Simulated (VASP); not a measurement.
Set up this calculation in VASP 6.6.1, as the native input.

- Task: single point
- Functional: PBE
- Dispersion: D3(BJ)
- Potentials or basis: VASP PAW PBE potentials, release 64 (Hf_pv, Se, S)
- Cutoff: 520 eV
- k mesh: 6 × 6 × 4
- Occupations: gaussian, width 0.1 eV
- Spin: no spin polarisation
- Dipole correction: no
- Further INCAR settings: ALGO = Normal; EDIFF = 1e-06; NBANDS = 18

The structure of HfSeS lies in POSCAR:

```
HfSeS
1.0
    3.7020407655      0.0000000000      0.0000000000
   -1.8510203827      3.2060613488      0.0000000000
    0.0000000000      0.0000000000      6.2831612907
Hf Se S
1 1 1
Direct
    0.6666666700      0.3333333300      0.9881210900
    0.0000000000      0.0000000000      0.2424842600
    0.3333333300      0.6666666700      0.7693946500
```

The cell comes from a database or a generator and needn't be the stable form of this composition.

One way to write it, as run:

INCAR

```
PREC = Accurate
ENCUT = 520
EDIFF = 1E-6
ISMEAR = 0
SIGMA = 0.1
LREAL = False
LASPH = True
NELM = 80
ALGO = Normal
ISIF = 2
LWAVE = False
LCHARG = False
GGA = PE
IVDW = 12
NBANDS = 18
```

KPOINTS

```
regular mesh
0
Gamma
  6 6 4
```

Potentials or basis: VASP PAW PBE potentials, release 64 (Hf_pv, Se, S).

Command:

```bash
$ cat potpaw_PBE.64/Hf_pv/POTCAR potpaw_PBE.64/Se/POTCAR potpaw_PBE.64/S/POTCAR > POTCAR
$ mpirun -np 1 vasp_std > vasp.out
```

Results of the run:

The pressure is -0.8 GPa, the largest force is 0.263 eV/Å and the band gap on the k mesh is 0.78 eV, indirect (least direct gap 1.62 eV). The dispersion energy per atom is -0.330 eV.

Caveat: spin-orbit coupling is left out, which moves the levels of the heavy elements.

It took 33 s on 1 thread of Intel(R) Xeon(R) Platinum 8259CL CPU @ 2.50GHz (Skylake/Cascade Lake), with other jobs on the host, peak memory 0.21 GiB.
